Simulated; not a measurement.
# TiAu: LDA, GGA and meta-GGA on one cell, part 2 of 2

Aim: hold the geometry of TiAu and change the functional (LDA, PBEsol, r²SCAN), with LAPW and PAW, to see how pressure and electronic structure move. Some runs scale the volume too.

Several functionals; a database cell (COD). The steps go on from the part before.

## (6) PBEsol, LAPW

The input, input.yaml:

```yaml
crystal:
  lattice:
    - [3.254, 0.0, 0.0]
    - [0.0, 3.254, 0.0]
    - [0.0, 0.0, 3.254]
  atoms:
    - { symbol: Ti, position: [0.5, 0.5, 0.5] }
    - { symbol: Au, position: [0.0, 0.0, 0.0] }
kpoints:
  mp_grid: { grid: [10, 10, 10] }
  band_path:
    path:
      - [0.0, 0.0, 0.0]
      - [0.0, 0.5, 0.0]
      - [0.5, 0.5, 0.0]
      - [0.0, 0.0, 0.0]
      - [0.5, 0.5, 0.5]
      - [0.0, 0.5, 0.0]
      - [0.5, 0.5, 0.5]
      - [0.5, 0.5, 0.0]
    npoints: 5
scf:
  occupations: { method: fermi_dirac, width: 0.08 }
hamiltonian:
  xc: pbesol
  pseudopotentials: { kind: all_electron, lapw: { basis_error: 0.001 } }
output:
  forces: true
  stress: true
  eigenvalues: true
```

The run is started by

```bash
$ dft run input.yaml --threads 1 --pin off --max-ram 2048MiB --backend cpu --events-out ev --progress --plain --runs-dir out
```

The program printed (excerpt; [...] marks lines left out):

```text
LAPW: plane waves up to 8.009 Å⁻¹, error target 1.0e-3 eV per atom; small_component_spin mean_spin; Ti in spheres of 1.367 Å, 12 of its electrons in bands, Dirac shells []; Au in spheres of 1.451 Å, 43 of its electrons in bands, Dirac shells []
[...]
Pseudopotentials: kind: all_electron
Pseudopotential: Ti, LAPW, valence charge 12, Koelling and Harmon's equation, gaussian nucleus
Pseudopotential: Au, LAPW, valence charge 43, Koelling and Harmon's equation, gaussian nucleus
Functional definition: PBEsol
[...]
Crystal: 2 atoms, lattice volume = 34.455 Å³
Basis set: ecut = 244.40083648383902 eV, 305 PW (Γ), exchange–correlation at level 2
Bands: 33, of which v1, the nominal top of the filled ones, is band 28 counted from 1 (27 counted from 0)
Symmetry: 48 space group operations
Space group: Pm-3m (ITA 221), of the structure as read, at distance tolerance 3.3e-5 Å
k-points: 56 of 1000
[...]
the basis was enlarged: its passes take 166.9 KiB over the memory plan, 1 of 1 planned eigensolver slots
[...]
SCF iter  10: F=-540290.948743 eV  HF=-540290.948743 eV  |F-HF|=5.47e-8  |Δ(HF+E_count)|=   5.76e-8  Δρ=6.45e-6  dr2=1.81e-8  ethr=6.12e-10  ⟨swp⟩=2.0  Hψ=5589  notcnv=0
[...]
NSCF: frozen V_eff on 36 k-points
SCF converged after 10 iterations
Free energy (F): -540290.948743 eV
[...]
E sigma→0 (E₀):  -540290.912790 eV
Entropy (-TS):   -0.071906 eV (-35.953 meV/atom)
Fermi energy:    19.645294 eV
[...]
--- Forces (eV/Å), atoms counted from 1 ---
  atom   1  Ti     0.00000000     0.00000000     0.00000000
  atom   2  Au     0.00000000     0.00000000     0.00000000
[...]
--- Stress (GPa, compression-positive) ---
       -4.791544      -0.000000       0.000000
       -0.000000      -4.791544       0.000000
        0.000000       0.000000      -4.791544
  P = ⅓ Tr σ = -4.7915 GPa (-47.915 kbar)
--- Band table (eV; the first three rows and the last of 56) ---
[...]
```

Wall time 12 s (1 thread, shared host).

Read from it: pressure -4.79 GPa; no gap.

## (7) PBEsol, PAW

Changes to input.yaml since step 6:

```diff
@@ -25,3 +25,3 @@
   xc: pbesol
-  pseudopotentials: { kind: all_electron, lapw: { basis_error: 0.001 } }
+  pseudopotentials: { kind: paw }
 output:
@@ -30 +30,6 @@
   eigenvalues: true
+  efg: { contact_densities: true }
+  write_density: true
+  write_potential: true
+  elf: true
+  volumetric_format: npy
```

The run is started by

```bash
$ dft run input.yaml --threads 1 --pin off --max-ram 2048MiB --backend cpu --events-out ev --progress --plain --runs-dir out
```

The program printed (excerpt; [...] marks lines left out):

```text
Au: output.efg is read without spin–orbit coupling, which moves field gradients at and beside such atoms by some per cent and up to a factor of two; PAW files take it under magnetization.noncollinear and magnetization.spin_orbit
[...]
Pseudopotentials: kind: paw
Pseudopotential: Ti, paw, valence charge 12, recommended cutoff 420 eV (normal)
Pseudopotential: Au, paw, valence charge 19, recommended cutoff 420 eV (normal)
Functional definition: PBEsol
[...]
Crystal: 2 atoms, lattice volume = 34.455 Å³
Basis set: ecut = 420 eV, 691 PW (Γ), exchange–correlation on 48×48×48 points (8 copies of the dense FFT grid, shifted against one another)
Bands: 20, of which v1, the nominal top of the filled ones, is band 16 counted from 1 (15 counted from 0)
Symmetry: 48 space group operations
Space group: Pm-3m (ITA 221), of the structure as read, at distance tolerance 3.3e-5 Å
k-points: 56 of 1000
[...]
  atom   2  Au    -0.00000000     0.00000000     0.00000000
[...]
--- Stress (GPa, compression-positive) ---
       -4.770919       0.000000       0.000000
        0.000000      -4.770919       0.000000
        0.000000      -0.000000      -4.770919
  P = ⅓ Tr σ = -4.7709 GPa (-47.709 kbar)
--- PAW observables at the nuclei: V_zz in 10²¹ V/m², potentials from the cell's mean, atoms counted from 1 ---
  atom   1  Ti V_zz =    +0.000000   η = 0.0000   by run symmetry: forbidden
            electrostatic potential = -2536.101474 V   contact ρ = 56638.821470 e/Å³
  atom   2  Au V_zz =    +0.000000   η = 0.0000   by run symmetry: forbidden
            electrostatic potential = -16456.965834 V   contact ρ = 13062477.758298 e/Å³
--- Band table (eV; the first three rows and the last of 56) ---
  k-point 0: bands = ["-89.0668", "-40.4140", "-40.4140", "-40.4140", "-40.0357", "-16.3172", "-16.3172", "-16.3172", "8.5010", "10.9826", "10.9826", "12.8576", "12.8576", "12.8576", "17.4748", "17.4748", "19.1493", "19.1493", "19.1493", "23.8771"]
[...]
```

It took 3.5 s on 1 thread, shared host.

Read from it: pressure -4.77 GPa; no gap.

## (8) r²SCAN, LAPW

Changes to input.yaml since step 7:

```diff
@@ -24,4 +24,4 @@
 hamiltonian:
-  xc: pbesol
-  pseudopotentials: { kind: paw }
+  xc: r2scan
+  pseudopotentials: { kind: all_electron, lapw: { basis_error: 0.001 } }
 output:
@@ -30,6 +30 @@
   eigenvalues: true
-  efg: { contact_densities: true }
-  write_density: true
-  write_potential: true
-  elf: true
-  volumetric_format: npy
```

The run is started by

```bash
$ dft run input.yaml --threads 1 --pin off --max-ram 2048MiB --backend cpu --events-out ev --progress --plain --runs-dir out
```

The program printed (excerpt; [...] marks lines left out):

```text
LAPW: plane waves up to 8.014 Å⁻¹, error target 1.0e-3 eV per atom; small_component_spin mean_spin; Ti in spheres of 1.367 Å, 12 of its electrons in bands, Dirac shells []; Au in spheres of 1.451 Å, 43 of its electrons in bands, Dirac shells []
[...]
Pseudopotentials: kind: all_electron
Pseudopotential: Ti, LAPW, valence charge 12, Koelling and Harmon's equation, gaussian nucleus
Pseudopotential: Au, LAPW, valence charge 43, Koelling and Harmon's equation, gaussian nucleus
Functional definition: r2SCAN
[...]
Crystal: 2 atoms, lattice volume = 34.455 Å³
Basis set: ecut = 244.66913224681258 eV, 305 PW (Γ), exchange–correlation at level 3
Bands: 33, of which v1, the nominal top of the filled ones, is band 28 counted from 1 (27 counted from 0)
Symmetry: 48 space group operations
Space group: Pm-3m (ITA 221), of the structure as read, at distance tolerance 3.3e-5 Å
k-points: 56 of 1000
[...]
the basis was enlarged: its passes take 1.6 MiB over the memory plan, 1 of 1 planned eigensolver slots
[...]
SCF iter  10: F=-540524.587105 eV  HF=-540524.587105 eV  |F-HF|=1.27e-8  |Δ(HF+E_count)|=   1.63e-7  Δρ=6.90e-6  dr2=1.32e-8  dr2_τ=1.34e-8  ethr=2.32e-10  ⟨swp⟩=3.0  Hψ=5896  notcnv=0
[...]
NSCF: frozen V_eff on 36 k-points
SCF converged after 10 iterations
Free energy (F): -540524.587105 eV
[...]
E sigma→0 (E₀):  -540524.552681 eV
Entropy (-TS):   -0.068850 eV (-34.425 meV/atom)
Fermi energy:    19.780580 eV
[...]
--- Forces (eV/Å), atoms counted from 1 ---
  atom   1  Ti    -0.00000000    -0.00000000    -0.00000000
  atom   2  Au    -0.00000000     0.00000000     0.00000000
[...]
--- Stress (GPa, compression-positive) ---
       -1.553356       0.000000       0.000000
        0.000000      -1.553356       0.000000
        0.000000       0.000000      -1.553356
  P = ⅓ Tr σ = -1.5534 GPa (-15.534 kbar)
--- Band table (eV; the first three rows and the last of 56) ---
[...]
```

Run time: 15 s. Hardware: 1 thread, shared host.

Read from it: pressure -1.55 GPa; no gap.

## (9) r²SCAN, PAW

Changes to input.yaml since step 8:

```diff
@@ -25,3 +25,3 @@
   xc: r2scan
-  pseudopotentials: { kind: all_electron, lapw: { basis_error: 0.001 } }
+  pseudopotentials: { kind: paw }
 output:
@@ -30 +30,2 @@
   eigenvalues: true
+  efg: { contact_densities: true }
```

The run is started by

```bash
$ dft run input.yaml --threads 1 --pin off --max-ram 2048MiB --backend cpu --events-out ev --progress --plain --runs-dir out
```

The program printed (excerpt; [...] marks lines left out):

```text
Au: output.efg is read without spin–orbit coupling, which moves field gradients at and beside such atoms by some per cent and up to a factor of two; PAW files take it under magnetization.noncollinear and magnetization.spin_orbit
[...]
Pseudopotentials: kind: paw
Pseudopotential: Ti, paw, valence charge 12, recommended cutoff 500 eV (meta_gga)
Pseudopotential: Au, paw, valence charge 19, recommended cutoff 500 eV (meta_gga)
Functional definition: r2SCAN
[...]
Crystal: 2 atoms, lattice volume = 34.455 Å³
Basis set: ecut = 500 eV, 895 PW (Γ), exchange–correlation on 96×96×96 points (64 copies of the dense FFT grid, shifted against one another)
Bands: 20, of which v1, the nominal top of the filled ones, is band 16 counted from 1 (15 counted from 0)
Symmetry: 48 space group operations
Space group: Pm-3m (ITA 221), of the structure as read, at distance tolerance 3.3e-5 Å
k-points: 56 of 1000
[...]
  atom   2  Au    -0.00000000     0.00000000    -0.00000000
[...]
--- Stress (GPa, compression-positive) ---
       -1.526171      -0.000000       0.000000
        0.000000      -1.526171      -0.000000
        0.000000      -0.000000      -1.526171
  P = ⅓ Tr σ = -1.5262 GPa (-15.262 kbar)
--- PAW observables at the nuclei: V_zz in 10²¹ V/m², potentials from the cell's mean, atoms counted from 1 ---
  atom   1  Ti V_zz =    -0.000000   η = 0.0000   by run symmetry: forbidden
            electrostatic potential = -2535.435741 V   contact ρ = 56721.701434 e/Å³
  atom   2  Au V_zz =    +0.000000   η = 0.0000   by run symmetry: forbidden
            electrostatic potential = -16457.467760 V   contact ρ = 13073175.588683 e/Å³
--- Band table (eV; the first three rows and the last of 56) ---
  k-point 0: bands = ["-91.1625", "-42.6598", "-41.9594", "-41.9594", "-41.9594", "-17.7720", "-17.7720", "-17.7720", "8.1639", "10.7305", "10.7305", "12.7097", "12.7097", "12.7097", "17.6303", "17.6303", "19.3612", "19.3612", "19.3612", "24.3109"]
[...]
```

Run time: 5.2 s. Hardware: 1 thread, shared host.

Read from it: pressure -1.53 GPa; no gap.

## (10) Functionals side by side

| run | pressure (GPa) | SCF cycles, all passes |
| --- | --- | --- |
| LDA, LAPW | -8.96 | 10 |
| LDA, PAW | -8.96 | 6 |
| LDA, LAPW, volume × 1.04 | -13.48 | 10 |
| LDA, PAW, volume × 1.04 | -13.47 | 6 |
| PBEsol, LAPW | -4.79 | 10 |
| PBEsol, PAW | -4.77 | 6 |
| r²SCAN, LAPW | -1.55 | 10 |
| r²SCAN, PAW | -1.53 | 8 |

## (11) Results

The summary covers parts 1 to 2.

| quantity | value |
| --- | --- |
| pressure, LDA (LAPW) | -8.96 GPa |
| pressure, PBEsol (LAPW) | -4.79 GPa |
| pressure, r²SCAN (LAPW) | -1.55 GPa |
| pressure, LDA, LAPW, volume × 1.04 | -13.48 GPa |

At the same cell the pressure rises in the order LDA (-9.0 GPa) < PBEsol (-4.8 GPa) < r²SCAN (-1.6 GPa) (LAPW): the lower it is, the smaller the cell that the functional wants. Over the pairs set side by side here (LDA, LDA, PBEsol, r²SCAN), PAW stays within 0.03 GPa of LAPW. Spin-orbit coupling is left out, though the cell holds Au; in elements this heavy it can shift bands and gaps by tenths of an eV.
